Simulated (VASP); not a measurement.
# Energy and pressure at two fixed cells: which EDIFF (eV) is enough?

VASP 6.6.1, energy and pressure at two fixed cells. Wanted: energy difference within 1 meV/atom; pressure within 0.1 GPa; forces within 0.005 eV/Å; gap on the mesh within 0.01 eV.

Each entry is the loosest tested value from which on all tighter ones lie within half of the tolerance of the tightest run of that material's series.

| Material | Functional | Energy difference: EDIFF (eV) | Pressure: EDIFF (eV) | Forces: EDIFF (eV) | Gap on the mesh: EDIFF (eV) |
|---|---|---|---|---|---|
| C (R-3m) | LDA (PW92) | ≤ 0.0001 | 1e-5 | ≤ 0.0001 | ≤ 0.0001 |
| GaAs (R3m) | PBE+rVV10L | ≤ 0.0001 | 1e-5 | ≤ 0.0001 | ≤ 0.0001 |
| BN (R3m) | optPBE-vdW | ≤ 0.0001 | 1e-6 | ≤ 0.0001 | ≤ 0.0001 |
| GaAs (R3m) | BEEF-vdW | ≤ 0.0001 | 1e-5 | ≤ 0.0001 | ≤ 0.0001 |
| GaAs (R3m) | rSCAN | ≤ 0.0001 | 1e-5 | ≤ 0.0001 | ≤ 0.0001 |
| C (R-3m) | LDA (VWN5) | ≤ 0.0001 | 1e-5 | ≤ 0.0001 | ≤ 0.0001 |
| InP (R3m) | LDA (Wigner) | ≤ 0.0001 | 1e-6 | ≤ 0.0001 | ≤ 0.0001 |
| InP (R3m) | PBE | ≤ 0.0001 | 1e-5 | ≤ 0.0001 | ≤ 0.0001 |
| ZnS (R3m) | PBE exchange only | ≤ 0.0001 | 1e-5 | ≤ 0.0001 | ≤ 0.0001 |

A ≤ means that even the loosest run tried was enough; a > means that the value before the tightest run was still off, so the need isn't settled.

In 9 of the 9 series the pressure asks for a tighter value than the energy difference.

Time and hardware: 9 timed runs behind this (inputs of 2 atoms) took 3.1 to 57 min of wall time each (median 7.5 min), on 2 to 4 MPI ranks of various AMD EPYC and Intel Xeon processors. Of these: PBE relaxation, 4.6 min on 2 MPI ranks; BEEF-vdW relaxation, 57 min on 4 MPI ranks. The times give a sense of scale, and aren't a controlled comparison. The hosts were shared, so the times are rough.
